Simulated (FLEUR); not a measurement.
# ZrMoC2 (R-3m) in FLEUR: a series of runs

One crystal, ZrMoC2, is run at these levels: PBEsol+U; tasks: single point.

Everything below comes from runs of FLEUR MaX-R8.1 (later development tree). Logs are shortened: lines on timing, memory, paths and dates and some standing lists are left out, and cuts for length are marked.

**1. The structure**

It takes space group R-3m (No. 166, trigonal). Conventional cell: a = 3.201 Å, b = 3.201 Å, c = 15.757 Å, α = 90.00°, β = 90.00°, γ = 120.00°. Mo (site symmetry -3m) has 6 C at 2.22 Å as nearest neighbours. Zr (site symmetry -3m) has 6 C at 2.32 Å as nearest neighbours. C (site symmetry 3m) has 3 Mo at 2.22 Å and 3 Zr at 2.32 Å as nearest neighbours.

The cell comes from a database or a generator and needn't be the stable form of this composition.

**2. Single point, PBEsol+U**

inp.xml reads:

```xml
<?xml version="1.0" encoding="UTF-8" standalone="no"?>
<fleurInput fleurInputVersion="0.39">
   <comment>
      ZrMoC2                                                                                              
   </comment>
   <calculationSetup>
      <cutoffs Kmax="4.77" Gmax="14.8" GmaxXC="14.8" numbands="0"/>
      <scfLoop itmax="100" minDistance="0.0002" maxIterBroyd="50" imix="Anderson" alpha="0.05" precondParam="0.0" spinf="2.0" sdNocoIR="T"/>
      <coreElectrons ctail="T" frcor="F" kcrel="0" coretail_lmax="0"/>
      <xcFunctional name="PBEs" relativisticCorrections="F"/>
      <magnetism jspins="1"/>
      <soc l_soc="F" theta="0.0" phi="0.0" spav="F"/>
      <expertModes spex="0" secvar="F"/>
      <geometryOptimization l_f="F" forcealpha="1.0" forcemix="BFGS" epsdisp="0.00001" epsforce="0.00001"/>
      <ldaU l_linMix="F" mixParam="0.05" spinf="1.0"/>
   </calculationSetup>
   <cell>
      <bzIntegration valenceElectrons="34.0" mode="hist" fermiSmearingEnergy="0.00183747">
         <kPointListSelection listName="default-1"/>
         <!-- k-points included here -->
         <xi:include xmlns:xi="http://www.w3.org/2001/XInclude" href="kpts.xml"> </xi:include>
      </bzIntegration>
      <!-- symmetry operations included here -->
      <xi:include xmlns:xi="http://www.w3.org/2001/XInclude" href="sym.xml"> </xi:include>
      <bulkLattice scale="1.0">
         <bravaisMatrix>
            <row-1>    3.0249243812798823     1.7464409057040853     9.9255071069021295</row-1>
            <row-2>   -3.0249243812798823     1.7464409057040853     9.9255071069021295</row-2>
            <row-3>    0.0000000000000000    -3.4928818115971429     9.9255071069021295</row-3>
         </bravaisMatrix>
      </bulkLattice>
   </cell>
   <atomSpecies>
      <species name="Molybdenum (Mo)" element="Mo" atomicNumber="42">
[... 31 lines left out ...]
      </species>
      <species name="Carbon (C)" element="C" atomicNumber="6">
         <mtSphere radius="1.51" gridPoints="507" logIncrement="0.02"/>
         <atomicCutoffs lmax="8" lnonsphr="8"/>
         <electronConfig flipSpins="F">
            <coreConfig>(1s1/2)</coreConfig>
            <valenceConfig>(2s1/2) (2p1/2) (2p3/2)</valenceConfig>
            <stateOccupation state="(2p1/2)" spinUp="0.333333" spinDown="0.333333"/>
            <stateOccupation state="(2p3/2)" spinUp="0.666667" spinDown="0.666667"/>
         </electronConfig>
         <energyParameters s="2" p="2" d="3" f="4"/>
         <lo type="SCLO" l="0" n="2" eDeriv="2"/>
         <lo type="SCLO" l="1" n="2" eDeriv="2"/>
         <lo type="SCLO" l="2" n="3" eDeriv="2"/>
      </species>
   </atomSpecies>
   <atomGroups>
      <atomGroup species="Molybdenum (Mo)">
         <relPos label="                   1">.0000000000 .0000000000 .0000000000</relPos>
         <force calculate="T" relaxXYZ="TTT"/>
      </atomGroup>
      <atomGroup species="Zirconium (Zr)">
         <relPos label="                   2">1.000/2.000 1.000/2.000 1.000/2.000</relPos>
         <force calculate="T" relaxXYZ="TTT"/>
      </atomGroup>
      <atomGroup species="Carbon (C)">
         <relPos label="                   3">-.2556410000 -.2556410000 -.2556410000</relPos>
         <relPos label="                   4">.2556410000 .2556410000 .2556410000</relPos>
         <force calculate="T" relaxXYZ="TTT"/>
      </atomGroup>
   </atomGroups>
   <output dos="F" band="F" slice="F">
      <checks vchk="F" cdinf="F"/>
      <bandDOS minEnergy="-.5*Htr" maxEnergy="0.5*Htr" sigma="0.015" storeEVData="T"/>
      <vacuumDOS vacdos="F" integ="F" star="F" nstars="0" locx1="0.0" locy1="0.0" locx2="0.0" locy2="0.0" nstm="0" tworkf="0.0"/>
      <unfoldingBand unfoldBand="F" supercellX="1" supercellY="1" supercellZ="1"/>
      <plotting iplot="0" polar="F">
         <plot TwoD="T" vec1="  1.0  0.0  0.0" vec2="  0.0  1.0  0.0" vec3="  0.0  0.0  1.0" zero="  0.0  0.0  0.0" file="plot"/>
      </plotting>
      <chargeDensitySlicing numkpt="0" minEigenval="0.0" maxEigenval="0.0" nnne="0" pallst="F"/>
      <specialOutput eonly="F"/>
      <moessbauerParams electricFieldGradient="T" isomerShift="T" coreHyperfine="T" valenceHyperfine="T"/>
      <magneticCircularDichroism mcd="F" energyLo="-10.0" energyUp="0.0"/>
   </output>
  <!-- We include the file relax.xml here to enable relaxations (see documentation) -->
  <xi:include xmlns:xi="http://www.w3.org/2001/XInclude" href="relax.xml"> <xi:fallback/> </xi:include>
</fleurInput>
```

crystal.txt reads:

```
ZrMoC2
&input cartesian=F /
1.6007210473  0.9241767275  5.2523521677
-1.6007210473  0.9241767275  5.2523521677
0.0000000000  -1.8483534551  5.2523521677
1.8897261246
1.0 1.0 1.0

4
42 0.0000000000  0.0000000000  0.0000000000
40 0.5000000000  0.5000000000  0.5000000000
6 0.7443590000  0.7443590000  0.7443590000
6 0.2556410000  0.2556410000  0.2556410000

&kpt div1=8 div2=8 div3=8 gamma=T /
```

Potentials or basis: all-electron, FLAPW.

The run is started by

```sh
$ inpgen -f crystal.txt -profile fastHighL
$ # inp.xml edited to the form shown
$ fleur_MPI
```

The program printed:

```text
Welcome to FLEUR        (www.flapw.de)
      MaX-Release 8.1          (www.max-centre.eu)

 ========== k-point set info ==========
 Selected k-point list: default-1
 k-point list type: mesh
 8 x 8 x 8
 Number of k points: 65

 ------------Calculation Setup---------------------------
 Number of MPI-tasks      :            1
 Number of PE/node        :            1
 Number of OMP-threads    :            1
 Most efficient MPI parallelization for:
           1           5          13          65
 Additional eigenvalue parallelization possible
 Number of basis functions:          732
 Approximate size of matrices (H+S) per k-point:         0.008 GB
 --------------------------------------------------------
 no density matrix found ... skipping LDA+U
Nuclear radius smaller than smallest radial mesh point for atom type 3 -- skipping its core isomer shift
Nuclear radius smaller than smallest radial mesh point for atom type 3 -- skipping its isomer shift
 Reset of history
 Iteration:     1   Distance:      31.88486589 me/bohr^3
Nuclear radius smaller than smallest radial mesh point for atom type 3 -- skipping its core isomer shift
Nuclear radius smaller than smallest radial mesh point for atom type 3 -- skipping its isomer shift
 Iteration:     2   Distance:      25.46830928 me/bohr^3
Nuclear radius smaller than smallest radial mesh point for atom type 3 -- skipping its core isomer shift
Nuclear radius smaller than smallest radial mesh point for atom type 3 -- skipping its isomer shift
 Iteration:     3   Distance:      20.31175755 me/bohr^3
Nuclear radius smaller than smallest radial mesh point for atom type 3 -- skipping its core isomer shift
Nuclear radius smaller than smallest radial mesh point for atom type 3 -- skipping its isomer shift
 Iteration:     4   Distance:      17.23847439 me/bohr^3
Nuclear radius smaller than smallest radial mesh point for atom type 3 -- skipping its core isomer shift
Nuclear radius smaller than smallest radial mesh point for atom type 3 -- skipping its isomer shift
 Iteration:     5   Distance:      11.92281661 me/bohr^3
Nuclear radius smaller than smallest radial mesh point for atom type 3 -- skipping its core isomer shift
Nuclear radius smaller than smallest radial mesh point for atom type 3 -- skipping its isomer shift
 Iteration:     6   Distance:       5.41480698 me/bohr^3
Nuclear radius smaller than smallest radial mesh point for atom type 3 -- skipping its core isomer shift
Nuclear radius smaller than smallest radial mesh point for atom type 3 -- skipping its isomer shift
 Iteration:     7   Distance:       5.43938713 me/bohr^3
Nuclear radius smaller than smallest radial mesh point for atom type 3 -- skipping its core isomer shift
Nuclear radius smaller than smallest radial mesh point for atom type 3 -- skipping its isomer shift
 Iteration:     8   Distance:       2.00921054 me/bohr^3
Nuclear radius smaller than smallest radial mesh point for atom type 3 -- skipping its core isomer shift
Nuclear radius smaller than smallest radial mesh point for atom type 3 -- skipping its isomer shift
 Iteration:     9   Distance:       2.10242327 me/bohr^3
Nuclear radius smaller than smallest radial mesh point for atom type 3 -- skipping its core isomer shift
Nuclear radius smaller than smallest radial mesh point for atom type 3 -- skipping its isomer shift
 Iteration:    10   Distance:       0.69539622 me/bohr^3
Nuclear radius smaller than smallest radial mesh point for atom type 3 -- skipping its core isomer shift
Nuclear radius smaller than smallest radial mesh point for atom type 3 -- skipping its isomer shift
 Iteration:    11   Distance:       0.15969207 me/bohr^3
Nuclear radius smaller than smallest radial mesh point for atom type 3 -- skipping its core isomer shift
Nuclear radius smaller than smallest radial mesh point for atom type 3 -- skipping its isomer shift
 Iteration:    12   Distance:       0.12862120 me/bohr^3
Nuclear radius smaller than smallest radial mesh point for atom type 3 -- skipping its core isomer shift
Nuclear radius smaller than smallest radial mesh point for atom type 3 -- skipping its isomer shift
 Iteration:    13   Distance:       0.06863454 me/bohr^3
Nuclear radius smaller than smallest radial mesh point for atom type 3 -- skipping its core isomer shift
Nuclear radius smaller than smallest radial mesh point for atom type 3 -- skipping its isomer shift
 Iteration:    14   Distance:       0.01805894 me/bohr^3
Nuclear radius smaller than smallest radial mesh point for atom type 3 -- skipping its core isomer shift
Nuclear radius smaller than smallest radial mesh point for atom type 3 -- skipping its isomer shift
 Iteration:    15   Distance:       0.01307053 me/bohr^3
Nuclear radius smaller than smallest radial mesh point for atom type 3 -- skipping its core isomer shift
Nuclear radius smaller than smallest radial mesh point for atom type 3 -- skipping its isomer shift
 Iteration:    16   Distance:       0.00154933 me/bohr^3
Nuclear radius smaller than smallest radial mesh point for atom type 3 -- skipping its core isomer shift
Nuclear radius smaller than smallest radial mesh point for atom type 3 -- skipping its isomer shift
 Iteration:    17   Distance:       0.00200826 me/bohr^3
Nuclear radius smaller than smallest radial mesh point for atom type 3 -- skipping its core isomer shift
Nuclear radius smaller than smallest radial mesh point for atom type 3 -- skipping its isomer shift
 Iteration:    18   Distance:       0.00026271 me/bohr^3
Nuclear radius smaller than smallest radial mesh point for atom type 3 -- skipping its core isomer shift
Nuclear radius smaller than smallest radial mesh point for atom type 3 -- skipping its isomer shift
 Iteration:    19   Distance:       0.00014981 me/bohr^3

 ********************************************************************
 Run finished successfully
 Stop message:
   all done
 ********************************************************************
```

Wall time 4.4 min (1 thread of Arm Neoverse V2, shared host); peak memory 0.11 GiB.

What came out:

```
Free energy                                           : -210088.0177 eV
Band gap on the k mesh                                : none (metal or under the smearing width)
Valence electrons inside the program's atomic spheres : Mo 11.66; Zr 9.96; C 2.40 (radii Mo 2.33, Zr 2.51, C 1.51 bohr)
```

Eigenvalues of the final occupation matrices:
```csv
site,spin,trace,eigenvalues
atom type 1,1,3.25,0.60 0.60 0.64 0.70 0.70
```

Core levels (eV from the Fermi level):
| atom | levels |
| --- | --- |
| 1 Mo | 1s1/2 -19798.5, 2s1/2 -2794.2, 2p1/2 -2570.7, 2p3/2 -2464.3, 3s1/2 -473.5, 3p1/2 -388.6, 3p3/2 -371.0, 3d3/2 -220.7, 3d5/2 -217.4 |
| 2 Zr | 1s1/2 -17799.5, 2s1/2 -2460.9, 2p1/2 -2252.6, 2p3/2 -2166.8, 3s1/2 -398.1, 3p1/2 -320.5, 3p3/2 -306.9, 3d3/2 -170.1, 3d5/2 -167.6 |
| 3 C | 1s1/2 -264.5 |
| 4 C | 1s1/2 -264.5 |

Caveat: U without spin polarisation on a metal has little footing; the U is typed as a test and isn't derived for this compound.

**3. Single point, PBEsol+U**

Changes to inp.xml since step 2:

```diff
@@ -44,3 +44,3 @@
          <energyParameters s="5" p="5" d="4" f="4"/>
-         <ldaU l="2" U="0.0" J="0.0" l_amf="F"/>
+         <ldaU l="2" U="2" J="0.0" l_amf="F"/>
          <lo type="SCLO" l="0" n="4" eDeriv="0"/>
```

crystal.txt is that of step 2.

Potentials or basis: all-electron, FLAPW.

The run is started by

```sh
$ inpgen -f crystal.txt -profile fastHighL
$ # inp.xml edited to the form shown
$ fleur_MPI
```

Run time: 4.9 min. Hardware: 1 thread of Arm Neoverse V2, shared host; peak memory 0.12 GiB.

The run converged. Its results:

| Item | Value |
| --- | --- |
| Free energy | -210085.8379 eV |
| Band gap on the k mesh | none (metal or under the smearing width) |
| Valence electrons inside the program's atomic spheres | Mo 11.62; Zr 9.96; C 2.40 (radii Mo 2.33, Zr 2.51, C 1.51 bohr) |

Levels at points of the mesh, in eV from the Fermi level:
```tsv
k point	band 13	band 14	band 15	band 16	band 17	band 18	band 19	band 20	band 21	band 22
(0.00, 0.00, 0.00)	-4.94	-1.34	-1.34	-1.07	-0.04	-0.04	-0.03	0.67	0.67	2.86
(0.00, 0.00, 0.50)	-4.13	-4.06	-3.98	-2.99	-0.57	0.41	0.97	1.85	4.67	5.01
(0.00, 0.50, 0.50)	-4.83	-3.66	-3.65	-1.20	-1.12	0.89	1.51	2.36	2.78	4.79
(0.50, 0.50, 0.50)	-4.34	-3.88	-2.61	-2.61	-0.79	-0.79	0.95	1.64	1.78	1.78
```

Eigenvalues of the final occupation matrices:
| site | spin | trace | eigenvalues |
| --- | --- | --- | --- |
| atom type 1 | 1 | 3.21 | 0.59 0.59 0.63 0.70 0.70 |

Core levels (eV from the Fermi level):
```
atom                                                                                                                             levels
1 Mo  1s1/2 -19798.9, 2s1/2 -2794.6, 2p1/2 -2571.1, 2p3/2 -2464.7, 3s1/2 -473.9, 3p1/2 -389.0, 3p3/2 -371.4, 3d3/2 -221.1, 3d5/2 -217.8
2 Zr  1s1/2 -17799.5, 2s1/2 -2460.9, 2p1/2 -2252.6, 2p3/2 -2166.8, 3s1/2 -398.1, 3p1/2 -320.6, 3p3/2 -306.9, 3d3/2 -170.1, 3d5/2 -167.6
 3 C                                                                                                                       1s1/2 -264.4
 4 C                                                                                                                       1s1/2 -264.4
```

Caveat: U without spin polarisation on a metal has little footing; the U is typed as a test and isn't derived for this compound.

**4. Single point, PBEsol+U**

Changes to inp.xml since step 3:

```diff
@@ -44,3 +44,3 @@
          <energyParameters s="5" p="5" d="4" f="4"/>
-         <ldaU l="2" U="2" J="0.0" l_amf="F"/>
+         <ldaU l="2" U="3" J="0.0" l_amf="F"/>
          <lo type="SCLO" l="0" n="4" eDeriv="0"/>
```

crystal.txt is that of step 3.

The run is started by

```sh
$ inpgen -f crystal.txt -profile fastHighL
$ # inp.xml edited to the form shown
$ fleur_MPI
```

Wall time 4.9 min (1 thread of Arm Neoverse V2, shared host); peak memory 0.11 GiB.

The run converged. Its results:

| Quantity | Value |
| --- | --- |
| Free energy | -210084.7547 eV |
| Band gap on the k mesh | none (metal or under the smearing width) |
| Valence electrons inside the program's atomic spheres | Mo 11.61; Zr 9.96; C 2.41 (radii Mo 2.33, Zr 2.51, C 1.51 bohr) |

Levels at points of the mesh, in eV from the Fermi level:
```csv
k point,band 14,band 15,band 16,band 17,band 18,band 19,band 20,band 21
"(0.00, 0.00, 0.00)",-1.34,-1.34,-1.06,-0.06,-0.06,-0.05,0.67,0.67
"(0.00, 0.00, 0.50)",-4.05,-3.98,-3.01,-0.56,0.39,1.02,1.87,4.66
"(0.00, 0.50, 0.50)",-3.68,-3.67,-1.23,-1.14,0.93,1.53,2.35,2.77
"(0.50, 0.50, 0.50)",-3.90,-2.62,-2.62,-0.79,-0.79,0.96,1.61,1.77
```

Eigenvalues of the final occupation matrices:
| site | spin | trace | eigenvalues |
| --- | --- | --- | --- |
| atom type 1 | 1 | 3.18 | 0.58 0.58 0.63 0.70 0.70 |

Core levels (eV from the Fermi level):
```csv
atom,levels
1 Mo,"1s1/2 -19799.1, 2s1/2 -2794.8, 2p1/2 -2571.4, 2p3/2 -2464.9, 3s1/2 -474.1, 3p1/2 -389.2, 3p3/2 -371.6, 3d3/2 -221.3, 3d5/2 -218.0"
2 Zr,"1s1/2 -17799.5, 2s1/2 -2460.9, 2p1/2 -2252.6, 2p3/2 -2166.8, 3s1/2 -398.1, 3p1/2 -320.6, 3p3/2 -306.9, 3d3/2 -170.1, 3d5/2 -167.6"
3 C,1s1/2 -264.4
4 C,1s1/2 -264.4
```

Caveat: U without spin polarisation on a metal has little footing; the U is typed as a test and isn't derived for this compound.

(Continued in part 2 of 2.)
